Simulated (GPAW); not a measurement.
Set up this calculation in GPAW 26.7.0, as an ASE script.

| Quantity | Value |
| --- | --- |
| Task | band structure |
| Functional | PBEsol |
| Potentials or basis | PAW data sets generated in the run's folder for this functional |
| Cutoff | 800 eV |
| Basis | pw |
| k mesh | 9 × 9 × 9 |
| Occupations | fermi-dirac, width 0.05 eV |
| Spin | no spin polarisation |
| Hubbard terms | Y d U = 6 eV |
| Maxiter | 150 |
| Band path | GXWKGLUWLK,UX |
| Band points | 100 |

YN:

```xyz
2
Lattice="0.0000 2.4385 2.4385 2.4385 0.0000 2.4385 2.4385 2.4385 0.0000" Properties=species:S:1:pos:R:3 pbc="T T T"
Y     0.0000    0.0000    0.0000
N     2.4385    2.4385    2.4385
```

These files were run (other wordings do the same):

run.py

```python
from ase import Atoms
from ase.dft.bandgap import bandgap
from ase.io import write
from ase.units import GPa
from gpaw import GPAW, PW, setup_paths

setup_paths.insert(0, '.')

atoms = Atoms(['Y', 'N'],
              cell=[[0.0, 2.4385, 2.4385],
                    [2.4385, 0.0, 2.4385],
                    [2.4385, 2.4385, 0.0]],
              scaled_positions=[[0.0, 0.0, 0.0],
                                [0.5, 0.5, 0.5]],
              pbc=True)

calc = GPAW(mode=PW(800),
            xc='PBEsol',
            kpts={'size': (9, 9, 9), 'gamma': True},
            occupations={'name': 'fermi-dirac', 'width': 0.05},
            setups={'Y': ':d,6.0'},
            nbands=18,
            convergence={'density': 1e-05, 'energy': 1e-05},
            maxiter=150,
            txt='gpaw.txt')
atoms.calc = calc
energy = atoms.get_potential_energy()
forces = atoms.get_forces()
stress = atoms.get_stress()
calc.write('gs.gpw')
write('result.traj', atoms)
print(f'Energy: {energy:.6f} eV')
print('Forces (eV/A):')
print(forces.round(4))
print('Stress (GPa):', (stress / GPa).round(3))
print('Fermi level:', round(calc.get_fermi_level(), 4), 'eV')
print(f'Gap: {bandgap(calc)[0]:.4f} eV, direct: {bandgap(calc, direct=True)[0]:.4f} eV')

path = atoms.cell.bandpath('GXWKGLUWLK,UX', npoints=100, eps=1e-4)
bs_calc = calc.fixed_density(kpts=path, symmetry='off', nbands=27,
                             convergence={'bands': 'CBM+6.0', 'eigenstates': 1e-6}, txt='bands.txt')
bs = bs_calc.band_structure()
bs.write('bs.json')
print(f'Gap on the path: {bandgap(bs_calc)[0]:.4f} eV')
```

Potentials or basis: PAW data sets generated in the run's folder for this functional, pw.

Launch:

```console
$ gpaw-setup -f PBEsol N Y
$ OMP_NUM_THREADS=1 python run.py
```

It gave:

The pressure is 13.8 GPa and the band gap on the k mesh is 1.29 eV, indirect (least direct gap 1.77 eV). The band gap along the path is 1.23 eV, indirect (least direct gap 1.70 eV).

Wall time 38 s on 1 thread of AMD EPYC 7R43 64-Core Processor (Zen 3) (shared host), peak memory 0.29 GiB.
